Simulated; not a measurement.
# Energy landscape near a CsAu structure

The calculation used an electronic-structure code, DFT PBE, scalar-relativistic, plane waves, PAW.

Plane waves to 420 eV, a k mesh through Γ of 6×6×6 on the computed 2-atom cell and Gaussian smearing (0.02 eV); no spin polarisation.

Reference cell:

```yaml
crystal:
  lattice:
    - [4.25800, 0.00000, 0.00000]
    - [0.00000, 4.25800, 0.00000]
    - [0.00000, 0.00000, 4.25800]
  atoms:
    - { symbol: Cs, position: [0.50000, 0.50000, 0.50000] }
    - { symbol: Au, position: [0.00000, 0.00000, 0.00000] }
```

Each variant moves atoms of this cell by the vectors given, if any (Å), and then applies a symmetric strain (tensor components, Cartesian axes). The reference cell isn't relaxed at this level. Energies are per atom at zero smearing, counted from the lowest variant. Pressure is positive in compression.

1. strain (xx yy zz yz xz xy, %) 0.14 0.14 0.14 0.00 0.00 0.00
2. no strain; moves: Cs1 (0.000, 0.090, 0.000)
3. strain (xx yy zz yz xz xy, %) -2.31 -2.31 -2.31 0.00 0.00 0.00
4. strain (xx yy zz yz xz xy, %) -6.47 -2.38 -2.38 -4.00 -0.63 0.63; moves: Cs1 (0.058, -0.010, 0.010); Au2 (-0.058, 0.010, -0.010)
5. strain (xx yy zz yz xz xy, %) -2.24 -3.65 -2.12 -0.07 -1.00 -0.16; moves: Cs1 (-0.201, -0.141, 0.046); Au2 (0.201, 0.141, -0.046)
6. strain (xx yy zz yz xz xy, %) 8.16 -0.84 -0.84 0.54 0.35 -0.35; moves: Cs1 (0.000, -0.021, -0.021); Au2 (0.000, 0.021, 0.021)
7. strain (xx yy zz yz xz xy, %) 1.29 1.29 1.29 6.00 -6.00 6.00; moves: Cs1 (0.017, -0.017, 0.017); Au2 (-0.017, 0.017, -0.017)
8. strain (xx yy zz yz xz xy, %) 2.14 2.14 2.14 0.00 0.00 0.00
9. strain (xx yy zz yz xz xy, %) 3.88 2.38 3.88 0.00 0.00 0.00
10. strain (xx yy zz yz xz xy, %) -2.41 -3.91 -3.91 0.00 0.00 0.00

```tsv
result	ΔE (meV/atom)	P (GPa)	largest force (eV/Å)	gap on mesh (eV)
A	9.4	0.16	0.04	0.90
B	10.8	1.02	0.08	0.99
C	125.0	3.62	0.75	1.29
D	0.0	0.18	0.00	1.06
E	54.2	2.97	0.00	0.80
F	0.4	-0.19	0.00	1.10
G	80.7	3.51	0.17	0.78
H	71.0	1.58	0.15	0.93
I	7.9	0.93	0.00	0.98
J	34.5	2.22	0.00	0.87
```

(1) Which variant gave which result?

Spin-orbit coupling is left out, which matters for the bands of heavy elements.

## Answers

(1) A is 6, B is 2, C is 5, D is 8, E is 10, F is 9, G is 4, H is 7, I is 1, J is 3.

Timing: 10 timed runs behind this (PBE single point; inputs of 2 atoms) needed 3.5 to 21 s of wall time each (median 7.8 s), on one thread (processor not recorded). Launch command: `dft run input.yaml --threads 1 --pin off --max-ram 1331MiB --backend cpu --events-out ev --progress --plain --runs-dir out`. The program was a development build.
